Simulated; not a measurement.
**InS (Pnnm), zone-centre modes**

Method: DFT PBE, scalar-relativistic, plane waves, PAW. The runs took a 420 eV cutoff, a Γ-centred 6×4×8 mesh and Gaussian smearing (0.05 eV). No spin polarisation.

The starting cell (relaxed at this level; it needn't be the usual structure):

```yaml
crystal:
  lattice:
    - [4.85994, 0.00000, 0.00000]
    - [0.00000, 10.69699, 0.00000]
    - [0.00000, 0.00000, 4.00022]
  atoms:
    - { symbol: In, position: [0.12144, 0.12044, 0.00000] }
    - { symbol: In, position: [0.87856, 0.87956, 0.00000] }
    - { symbol: In, position: [0.62144, 0.37956, 0.50000] }
    - { symbol: In, position: [0.37856, 0.62044, 0.50000] }
    - { symbol: S, position: [0.94702, 0.34478, 0.00000] }
    - { symbol: S, position: [0.05298, 0.65522, 0.00000] }
    - { symbol: S, position: [0.44702, 0.15522, 0.50000] }
    - { symbol: S, position: [0.55298, 0.84478, 0.50000] }
```

Harmonic modes by finite displacements of 0.02 Å, without the LO–TO term.

Q: At this geometry, is the structure stable against these modes?

A: Yes: no mode is imaginary beyond 10 cm⁻¹, and only the three translations lie near zero.

Q: List the wavenumbers in cm⁻¹.

A: 0, 0, 0, 39, 53, 63, 68, 80, 88, 94, 135, 144, 184, 209, 211, 218, 220, 232, 257, 260, 268, 274, 293, 318.

Cost: 1 run of about 9.2 core-minutes, on Arm Neoverse V1 (shared hosts).